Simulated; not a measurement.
## V2H under changes of volume

One of the cells (9.900 Å³/atom); the others are scaled copies at fixed shape and fractional positions:

```xyz
3
Lattice="2.2300 -1.5000 0.0000 2.2300 1.5000 0.0000 -0.4275 0.0000 4.4395" Properties=species:S:1:pos:R:3 pbc="T T T"
V     1.0081    0.0000    1.1099
V     3.0244    0.0000    3.3296
H     2.2300    0.0000    0.0000
```

* Program: an electronic-structure code
* Functional: PBE
* Potentials or basis: built-in PAW
* Cutoff: 420 eV (not typed: the program's choice for these potentials)
* k mesh: 11 × 11 × 6
* Occupations: fermi-dirac, width 0.05 eV
* Spin: collinear spin, ferromagnetic start
* Starting moments: [2.0, 2.0, 0.0] μB

| volume (Å³/atom) | energy over the lowest point (meV/atom) | pressure (GPa) | largest force (eV/Å) |
| --- | --- | --- | --- |
| 9.306 | 16.16 | 11.0 | 2.200 |
| 9.504 | ? | ? | ? |
| 9.702 | 0.29 | 2.2 | 1.974 |
| 9.900 | 0.00 | -1.6 | 1.870 |
| 10.098 | 4.16 | -5.0 | 1.771 |
| 10.296 | 12.33 | -8.1 | 1.678 |
| 10.494 | 24.12 | -10.8 | 1.589 |

Problem. What does the run at 9.504 Å³/atom give?

Solution. Energy over the lowest point 5.50 meV/atom; pressure 6.4 GPa; largest force 2.084 eV/Å.

Worked out: A Birch-Murnaghan fit of order 3 (a polynomial in V^(-2/3)) to the other rows has its minimum at 9.81 Å³/atom with B0 = V·E''(V) = 186 GPa and B' = 4.1 at fixed shape and positions, which overstates the stiffness. It gives 5.50 meV/atom at 9.504 Å³/atom, against the run's 5.50, and -dE/dV = 6.3 GPa, against 6.4.

Energies are extrapolated to zero smearing.

Caveats: the cell's inner coordinates are idealised or old, which leaves forces on the atoms; the starting moments weren't kept.

Cost: 7 timed runs behind this (PBE single point; inputs of 3 atoms) needed 8.9 to 11 s of wall time each (median 9.2 s), on 2 threads of Arm Neoverse V2. Launch command: `dft run input.yaml --threads 2 --pin off --max-ram 5120MiB --backend cpu --events-out ev --progress --plain --runs-dir out`. The hosts were shared, and the program was a development build.
